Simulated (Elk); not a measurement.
**TiRh: band structure with PBEsol**

The system is TiRh.

```
Rh Ti
1.0
     3.11520    0.00000    0.00000
     0.00000    3.11520    0.00000
     0.00000    0.00000    3.11520
Rh Ti
1 1
Direct
  0.00000 0.00000 0.00000
  0.50000 0.50000 0.50000
```

The cell comes from a database or a generator and needn't be the stable form of this composition.

```yaml
Program: Elk 11.2.3 (patched build)
Task: band structure
Functional: PBEsol
Potentials_or_basis: APW+lo
rgkmax: 8
k_mesh: 9 × 9 × 9
Occupations: fermi-dirac, width 0.05 eV
Spin: no spin polarisation
Band_path: G-X-M-G-R-X
tasks: "[0, 21]"
Muffin-tin_radii: Ti 2.29, Rh 2.48 bohr
gmaxvr: 14
lmaxapw: 9
lmaxo: 8
nrmtscf: 1.5
nempty: 8
epspot: 1e-06
epsengy: 1e-05
maxscl: 120
tforce: yes
```

```yaml
Band_gap_along_the_path: none (metal or under the smearing width)
Density_of_states_at_the_Fermi_level: 3.75 states/eV per cell
```

Levels at the corners of the path, in eV from the Fermi level:
```
point  band 10  band 11  band 12  band 13  band 14  band 15  band 16  band 17  band 18  band 19
    Γ    -5.17    -5.17    -2.35    -2.35    -2.35     0.76     0.76     2.42     2.42     2.42
    X    -3.92    -3.60    -2.64    -2.64    -1.70    -1.13     0.27     0.27     0.46     1.49
    M    -5.07    -3.63    -3.63    -0.86    -0.09     0.62     0.62     1.15     2.31     2.67
    Γ    -5.17    -5.17    -2.35    -2.35    -2.35     0.76     0.76     2.42     2.42     2.42
    R    -4.03    -4.03    -1.84    -1.84    -1.84    -0.80    -0.80     2.37     2.37     8.04
    X    -3.92    -3.60    -2.64    -2.64    -1.70    -1.13     0.27     0.27     0.46     1.49
```

Wall time 14 s on 2 threads of Arm Neoverse V2, with other jobs on the host, peak memory 0.09 GiB.
